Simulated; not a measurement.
**AlGaN2: random displacements**

Level of theory: DFT LDA, scalar-relativistic, plane waves, PAW. Cutoff 420 eV, Γ-centred 8×8×6 k-points, Gaussian smearing of 0.05 eV. No spin polarisation. Energies are free energies at this smearing, counted from the undisturbed cell; pressure is positive in compression.

The starting cell (as given, not relaxed at this level, and it needn't be the usual structure):

```yaml
crystal:
  lattice:
    - [3.14088, 0.00000, 0.00000]
    - [0.00000, 3.14088, 0.00000]
    - [0.00000, 0.00000, 4.42384]
  atoms:
    - { symbol: Al, position: [0.50000, 0.50000, 0.50000] }
    - { symbol: Ga, position: [0.00000, 0.00000, 0.00000] }
    - { symbol: N, position: [0.50000, 0.00000, 0.73826] }
    - { symbol: N, position: [0.00000, 0.50000, 0.26174] }
```

The atoms are displaced (Å, in the unstrained cell):

| atom | ux | uy | uz |
| --- | --- | --- | --- |
| Al1 | 0.059 | 0.069 | 0.022 |
| Ga2 | -0.023 | 0.067 | 0.076 |
| N3 | -0.008 | -0.071 | -0.123 |
| N4 | -0.028 | -0.065 | 0.024 |

The cell is not strained.

(1) What are the energy change, the stress and the forces?

Answers

(1) ΔE = 177.8 meV/atom; stress (xx, yy, zz, yz, xz, xy; compression positive) (-6.53, 9.88, -1.36, 12.71, -3.35, -1.25) GPa; gap on the mesh 2.41 eV.
```tsv
atom	Fx (eV/Å)	Fy	Fz
Al1	-1.19	-3.48	-1.19
Ga2	0.13	-2.01	-2.18
N3	-0.05	3.55	3.73
N4	1.10	1.94	-0.35
```

Cost: 1 run of about 0.083 core-minutes, on AMD EPYC 9R45 (Zen 5) (shared hosts).